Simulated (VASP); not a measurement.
Runs of VASP 6.6.1 on GaAs. It takes space group P6_3mc (No. 186, hexagonal). Conventional cell: a = 3.994 Å, b = 3.994 Å, c = 6.586 Å, α = 90.00°, β = 90.00°, γ = 120.00°. As (site symmetry 3m) is surrounded by 4 Ga at 2.45 to 2.46 Å. Around Ga (site symmetry 3m) lie 4 As at 2.45 to 2.46 Å. Measurements of this composition are mostly on another form, of space group No. 216.

```tsv
task	potentials or basis	cell	cutoff (eV)	smearing	gap on the mesh (eV)	pressure (GPa)	relaxed volume (Å³/atom)	largest force (eV/Å)
relaxation of cell and atoms	VASP PAW PBE potentials, release 54 (As, Ga)	relaxed	580	fermi-dirac 0.05 eV	0.16	0.0	23.90	0.01
single point	VASP PAW PBE potentials, release 64 (As, Ga_d)	as given	520	gaussian 0.029 eV	0.47	2.9	-	0.01
band structure	VASP PAW PBE potentials, release 54 (As, Ga)	as given	500	fermi-dirac 0.05 eV	0.53	-	-	-
band structure	VASP PAW PBE potentials, release 54 (As, Ga_d)	as given	520	fermi-dirac 0.05 eV	0.47	-	-	-
relaxation of cell and atoms	VASP PAW PBE potentials, release 64 (As, Ga_h)	relaxed	980	fermi-dirac 0.05 eV	0.16	0.0	23.75	0.01
relaxation of cell and atoms	VASP PAW PBE potentials, release 54 (As, Ga_d)	relaxed	600	fermi-dirac 0.05 eV	(a)	0.0	(b)	0.01
```

Alike in all rows: level PBE; no spin polarisation; k mesh 8 × 8 × 4.

Q: Estimate the missing entries.

A: (a) 0.15; (b) 23.76.

A k mesh can miss the band edges, and the runs leave out spin-orbit coupling on As, Ga.

The runs don't all hold the same shells in valence.

Wall times with 4 atoms in the input: PBE single point, 2.2 min; PBE band structure (2 runs), 95 s to 5.3 min each; PBE cell relaxation (3 runs), 2.1 to 12 min each. They ran on one MPI rank of AMD EPYC 7R43 (Zen 3). Launch command: `mpirun -np 1 vasp_std > vasp.out`. Each time covers all that its run computed. The hosts were shared with other jobs, which can slow a run.
